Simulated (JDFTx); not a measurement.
# VO2 (C2/m) in JDFTx: a series of runs, part 2 of 2

JDFTx 1.7.0 (patched build). Earlier steps stand in the parts before.

## Step 4: Band structure, LDA, collinear spin, ferromagnetic start

The input, bands.in:

```
lattice \
    4.7471337545     4.7471337545    -2.9345708167 \
   -2.8980783155     2.8980783155     0.0000000000 \
    0.0000000000     0.0000000000     9.0767873239
coords-type Lattice
ion V      0.0000000000     0.0000000000     0.0000000000 1
ion O      0.2616710000     0.2616710000     0.7989200000 1
ion O      0.7383290000     0.7383290000     0.2010800000 1

ion-species pseudo/V.upf
ion-species pseudo/O.upf
elec-cutoff 42 336
elec-ex-corr lda-PW
elec-smearing Fermi 0.0018374661
elec-n-bands 20
spintype z-spin
initial-magnetic-moments V 2
elec-initial-magnetization 0.99988 yes
electronic-minimize nIterations 30 energyDiffThreshold 1e-06
davidson-band-ratio 1.3
forces-output-coords Cartesian
include path.kpoints
symmetries none
fix-electron-density run.$VAR

dump-name bands.$VAR
dump End Ecomponents EigStats BandEigs Kpoints Forces
```

The input, path.kpoints:

```
kpoint +0.0000000000 +0.0000000000 +0.0000000000 0.020000000000
kpoint -0.0833333333 -0.0833333333 +0.0000000000 0.020000000000
kpoint -0.1666666667 -0.1666666667 +0.0000000000 0.020000000000
kpoint -0.2500000000 -0.2500000000 +0.0000000000 0.020000000000
kpoint -0.3333333333 -0.3333333333 +0.0000000000 0.020000000000
kpoint -0.4166666667 -0.4166666667 +0.0000000000 0.020000000000
kpoint -0.5000000000 -0.5000000000 +0.0000000000 0.020000000000
kpoint -0.5322807320 -0.5322807320 +0.2108665175 0.020000000000
kpoint -0.5000000000 -0.5000000000 +0.5000000000 0.020000000000
kpoint -0.5595318651 -0.4404681349 +0.5000000000 0.020000000000
kpoint -0.6190637303 -0.3809362697 +0.5000000000 0.020000000000
kpoint -0.6785955954 -0.3214044046 +0.5000000000 0.020000000000
kpoint -0.3214044046 +0.3214044046 +0.5000000000 0.020000000000
kpoint -0.2678370038 +0.2678370038 +0.5000000000 0.020000000000
kpoint -0.2142696031 +0.2142696031 +0.5000000000 0.020000000000
kpoint -0.1607022023 +0.1607022023 +0.5000000000 0.020000000000
kpoint -0.1071348015 +0.1071348015 +0.5000000000 0.020000000000
kpoint -0.0535674008 +0.0535674008 +0.5000000000 0.020000000000
kpoint +0.0000000000 +0.0000000000 +0.5000000000 0.020000000000
kpoint -0.0779532113 -0.0779532113 +0.5481889137 0.020000000000
kpoint -0.1559064227 -0.1559064227 +0.5963778275 0.020000000000
kpoint -0.2338596340 -0.2338596340 +0.6445667412 0.020000000000
kpoint -0.3118128453 -0.3118128453 +0.6927556550 0.020000000000
kpoint -0.3897660566 -0.3897660566 +0.7409445687 0.020000000000
kpoint -0.4677192680 -0.4677192680 +0.7891334825 0.020000000000
kpoint -0.5000000000 -0.5000000000 +0.0000000000 0.020000000000
kpoint -0.5735431372 -0.4264568628 +0.0000000000 0.020000000000
kpoint -0.6470862743 -0.3529137257 +0.0000000000 0.020000000000
kpoint -0.3529137257 +0.3529137257 +0.0000000000 0.020000000000
kpoint -0.3024974791 +0.3024974791 +0.0000000000 0.020000000000
kpoint -0.2520812326 +0.2520812326 +0.0000000000 0.020000000000
kpoint -0.2016649861 +0.2016649861 +0.0000000000 0.020000000000
kpoint -0.1512487396 +0.1512487396 +0.0000000000 0.020000000000
kpoint -0.1008324930 +0.1008324930 +0.0000000000 0.020000000000
kpoint -0.0504162465 +0.0504162465 +0.0000000000 0.020000000000
kpoint +0.0000000000 +0.0000000000 +0.0000000000 0.020000000000
kpoint -0.0833333333 +0.0000000000 +0.0000000000 0.020000000000
kpoint -0.1666666667 +0.0000000000 +0.0000000000 0.020000000000
kpoint -0.2500000000 +0.0000000000 +0.0000000000 0.020000000000
kpoint -0.3333333333 +0.0000000000 +0.0000000000 0.020000000000
kpoint -0.4166666667 +0.0000000000 +0.0000000000 0.020000000000
kpoint -0.5000000000 +0.0000000000 +0.0000000000 0.020000000000
kpoint -0.5000000000 +0.0000000000 +0.5000000000 0.020000000000
kpoint -0.4285714286 +0.0000000000 +0.4285714286 0.020000000000
kpoint -0.3571428571 +0.0000000000 +0.3571428571 0.020000000000
kpoint -0.2857142857 +0.0000000000 +0.2857142857 0.020000000000
kpoint -0.2142857143 +0.0000000000 +0.2142857143 0.020000000000
kpoint -0.1428571429 +0.0000000000 +0.1428571429 0.020000000000
kpoint -0.0714285714 +0.0000000000 +0.0714285714 0.020000000000
kpoint +0.0000000000 +0.0000000000 +0.0000000000 0.020000000000
```

Potentials or basis: PseudoDojo-SR-LDA-0.4.1-standard.

Started as:

```bash
$ jdftx -c 1 -i bands.in -o bands.out
```

What it wrote:

```text
*************** JDFTx 1.7.0 (patched build) ***************

Input parsed successfully to the following command list (including defaults):
[... the input with its defaults ...]

---------- Initializing the Grid ----------
R =
[      4.74713      4.74713     -2.93457  ]
[     -2.89808      2.89808            0  ]
[            0            0      9.07679  ]
unit cell volume = 249.749
G =
[   0.661787   -1.08403   0.213959  ]
[   0.661787    1.08403   0.213959  ]
[         -0          0   0.692226  ]
Minimum fftbox size, Smin = [  48  48  80  ]
Chosen fftbox size, S = [  48  48  80  ]

---------- Initializing tighter grid for wavefunction operations ----------
R =
[      4.74713      4.74713     -2.93457  ]
[     -2.89808      2.89808            0  ]
[            0            0      9.07679  ]
unit cell volume = 249.749
G =
[   0.661787   -1.08403   0.213959  ]
[   0.661787    1.08403   0.213959  ]
[         -0          0   0.692226  ]
Minimum fftbox size, Smin = [  36  36  56  ]
Chosen fftbox size, S = [  36  36  56  ]

---------- Exchange Correlation functional ----------
Initalized Slater LDA exchange.
Initalized Perdew-Wang LDA correlation.

---------- Setting up pseudopotentials ----------
Width of ionic core gaussian charges (only for fluid interactions / plotting) set to 0

Reading pseudopotential file 'pseudo/V.upf':
  'V' pseudopotential, 'SLA  PW   NOGX NOGC' functional
  Generated using ONCVPSP code by D. R. Hamann
  13 valence electrons, 4 orbitals, 6 projectors, 1001 radial grid points, with lMax = 2
    3S    l: 0   occupation:  2.0   eigenvalue: -2.566279
    3P    l: 1   occupation:  6.0   eigenvalue: -1.615465
    3D    l: 2   occupation:  3.0   eigenvalue: -0.197772
    4S    l: 0   occupation:  2.0   eigenvalue: -0.178098
  Core radius for overlap checks: 1.61 bohrs.

Reading pseudopotential file 'pseudo/O.upf':
  'O' pseudopotential, 'SLA  PW   NOGX NOGC' functional
  Generated using ONCVPSP code by D. R. Hamann
  6 valence electrons, 2 orbitals, 5 projectors, 926 radial grid points, with lMax = 2
    2S    l: 0   occupation:  2.0   eigenvalue: -0.872925
    2P    l: 1   occupation:  4.0   eigenvalue: -0.338004
  Core radius for overlap checks: 1.39 bohrs.

Initialized 2 species with 3 total atoms.

Folded 50 k-points by 1x1x1 to 50 k-points.

---------- Setting up k-points, bands, fillings ----------
No reducable k-points.
Computing the number of bands and number of electrons
Calculating initial fillings.
nElectrons:  25.000000   nBands: 20   nStates: 100

----- Setting up reduced wavefunction bases (one per k-point) -----
average nbasis = 3247.460 , ideal nbasis = 3246.921

---------- Setting up ewald sum ----------
Optimum gaussian width for ewald sums = 2.099569 bohr.
Real space sum over 1521 unit cells with max indices [  6  6  4  ]
Reciprocal space sum over 2873 terms with max indices [  6  6  8  ]

---------- Allocating electronic variables ----------
Reading n_up from file 'run.n_up' ... done
Reading n_dn from file 'run.n_dn' ... done
Initializing wave functions:  linear combination of atomic orbitals
Note: number of bands (20) exceeds available atomic orbitals (18)

----------- Band structure minimization -------------
Minimization will be done independently for each quantum number.

---- Minimization of quantum number:     0  [ +0.0000000 +0.0000000 +0.0000000 ]  0.020000000  spin +1 ----
BandDavidson: Iter:   0  Eband: -0.035505333096053
BandDavidson: Iter:   1  Eband: -0.047761768194554  dEband: -1.225644e-02
BandDavidson: Iter:   2  Eband: -0.049647067453563  dEband: -1.885299e-03
BandDavidson: Iter:   3  Eband: -0.049823906906163  dEband: -1.768395e-04
[... 1193 lines of inner loops ...]
BandDavidson: Iter:   6  Eband: -0.042944716866938  dEband: -1.450394e-06
BandDavidson: Iter:   7  Eband: -0.042945157857237  dEband: -4.409903e-07
BandDavidson: Converged (dEband<1.000000e-06)
	FillingsUpdate:  mu: +0.259168765  nElectrons: 25.000000  magneticMoment: [ Abs: 1.15577  Tot: +0.99988 ]
WARNING: these k-points are no uniform mesh, so that mu and the fillings of partly filled bands are only those of these points: take mu from the calculation that made the density or potential.

Dumping 'bands.eigStats' ...
	eMin: -2.145086 at state 35 ( [ +0.000000 +0.000000 +0.000000 ] spin 1 )
	HOMO: +0.256937 at state 3 ( [ -0.250000 -0.250000 +0.000000 ] spin 1 )
	mu  : +0.259169
	LUMO: +0.258047 at state 41 ( [ +0.500000 +0.000000 +0.000000 ] spin 1 )
	eMax: +0.779787 at state 72 ( [ -0.311813 -0.311813 -0.307244 ] spin -1 )
	HOMO-LUMO gap: +0.001111
	Optical gap  : +0.002423 at state 37 ( [ -0.166667 +0.000000 +0.000000 ] spin 1 )
Done!
[note: mu, HOMO and LUMO in a band run belong to the points of the path alone and aren't those of the crystal]
```

Results:

- Band gap along the path: none (metal or under the smearing width)

Levels at the corners of the path, in eV from the Fermi level:
Spin up:
| point | band 9 | band 10 | band 11 | band 12 | band 13 | band 14 | band 15 | band 16 | band 17 |
| --- | --- | --- | --- | --- | --- | --- | --- | --- | --- |
| Γ | -5.83 | -2.25 | -2.14 | -2.06 | -0.65 | -0.64 | 1.12 | 3.35 | 3.82 |
| Y | -4.70 | -3.75 | -3.70 | -2.67 | -0.54 | 0.18 | 0.54 | 3.28 | 3.37 |
| F | -4.78 | -3.75 | -3.69 | -2.72 | -0.48 | 0.20 | 0.54 | 3.26 | 3.27 |
| L | -4.49 | -4.18 | -3.61 | -2.89 | -0.37 | 0.18 | 0.55 | 3.22 | 3.23 |
| I | -5.09 | -3.76 | -3.71 | -2.92 | -0.43 | 0.57 | 0.65 | 2.61 | 3.33 |
| I1 | -5.09 | -3.76 | -3.71 | -2.92 | -0.43 | 0.57 | 0.65 | 2.61 | 3.33 |
| Z | -5.49 | -3.15 | -2.29 | -2.17 | -0.64 | -0.63 | 1.14 | 3.37 | 3.86 |
| F1 | -4.78 | -3.75 | -3.69 | -2.72 | -0.48 | 0.20 | 0.54 | 3.26 | 3.27 |
| Y | -4.70 | -3.75 | -3.70 | -2.67 | -0.54 | 0.18 | 0.54 | 3.28 | 3.37 |
| X1 | -4.98 | -3.75 | -3.57 | -3.18 | -0.48 | 0.60 | 0.67 | 2.73 | 3.25 |
| X | -4.98 | -3.75 | -3.57 | -3.18 | -0.48 | 0.60 | 0.67 | 2.73 | 3.25 |
| Γ | -5.83 | -2.25 | -2.14 | -2.06 | -0.65 | -0.64 | 1.12 | 3.35 | 3.82 |
| N | -4.86 | -4.18 | -3.22 | -2.78 | -0.12 | 0.09 | 0.47 | 2.71 | 3.71 |
| M | -5.04 | -3.69 | -3.29 | -2.55 | -0.25 | 0.05 | 0.45 | 2.79 | 3.76 |
| Γ | -5.83 | -2.25 | -2.14 | -2.06 | -0.65 | -0.64 | 1.12 | 3.35 | 3.82 |
Spin down:
```
point  band 9  band 10  band 11  band 12  band 13  band 14  band 15  band 16
    Γ   -5.59    -2.29    -2.17    -2.10     0.31     0.46     2.15     3.85
    Y   -4.66    -3.69    -3.56    -2.69     0.62     1.11     1.42     3.89
    F   -4.68    -3.68    -3.58    -2.74     0.68     1.12     1.40     3.87
    L   -4.46    -3.99    -3.61    -2.91     0.80     1.11     1.41     3.84
    I   -5.03    -3.68    -3.58    -2.89     0.80     1.42     1.50     3.26
   I1   -5.03    -3.68    -3.58    -2.89     0.80     1.42     1.50     3.26
    Z   -5.25    -3.18    -2.33    -2.21     0.31     0.48     2.10     3.86
   F1   -4.68    -3.68    -3.58    -2.74     0.68     1.12     1.40     3.87
    Y   -4.66    -3.69    -3.56    -2.69     0.62     1.11     1.42     3.89
   X1   -4.92    -3.61    -3.50    -3.13     0.78     1.38     1.54     3.39
    X   -4.92    -3.61    -3.50    -3.13     0.78     1.38     1.54     3.39
    Γ   -5.59    -2.29    -2.17    -2.10     0.31     0.46     2.15     3.85
    N   -4.81    -4.00    -3.22    -2.80     0.87     1.19     1.45     3.33
    M   -4.81    -3.50    -3.30    -2.57     0.66     1.19     1.47     3.39
    Γ   -5.59    -2.29    -2.17    -2.10     0.31     0.46     2.15     3.85
```

Caveat: the k mesh is coarse (spacing up to 0.41 Å⁻¹), so the values aren't converged; semilocal functionals often make such compounds metallic where correlation or magnetic order opens a gap, which also shifts bond lengths.
